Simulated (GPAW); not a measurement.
## SiO2: single point with TB-mBJ

Crystal: SiO2.

```
CELL_PARAMETERS angstrom
4.23317 0.00000 0.00000
0.00000 4.23317 0.00000
0.00000 0.00000 2.69349
ATOMIC_POSITIONS crystal
Si 0.00000 0.00000 0.00000
Si 0.50000 0.50000 0.50000
O 0.80684 0.19316 0.50000
O 0.30684 0.30684 0.00000
O 0.19316 0.80684 0.50000
O 0.69316 0.69316 0.00000
```

The cell comes from a database or a generator and needn't be the stable form of this composition.

```yaml
Program: GPAW 26.7.0
Task: single point
Functional: TB-mBJ
Potentials_or_basis: GPAW PAW data sets for LDA (gpaw-data 1.2.1)
Cutoff: 800 eV
Basis: pw
k_mesh: 6 × 6 × 8
Occupations: fermi-dirac, width 0.05 eV
Spin: no spin polarisation
```

* Band gap on the k mesh: 6.84 eV, direct

Levels at points of the mesh, in eV from the valence-band top:
| k point | band 14 | band 15 | band 16 | band 17 | band 18 | band 19 |
| --- | --- | --- | --- | --- | --- | --- |
| (0.00, 0.00, 0.00) | -0.79 | -0.79 | 0.00 | 6.84 | 8.95 | 10.49 |
| (0.00, 0.00, 0.50) | -2.50 | -2.34 | -2.34 | 10.85 | 10.85 | 14.56 |
| (0.50, 0.00, 0.00) | -2.52 | -0.95 | -0.95 | 9.29 | 9.29 | 11.17 |
| (0.50, 0.00, 0.50) | -2.07 | -1.52 | -1.52 | 10.58 | 10.58 | 11.64 |
| (0.50, 0.50, 0.00) | -2.29 | -1.98 | -1.98 | 9.15 | 9.15 | 12.05 |
| (0.50, 0.50, 0.50) | -1.56 | -1.40 | -1.40 | 8.90 | 8.90 | 13.09 |

Run time: 4.2 min on 1 thread of Arm Neoverse V2 (shared host), peak memory 0.33 GiB.

Caveat: a model potential gives levels but no total energy. A k mesh can miss the band edges.
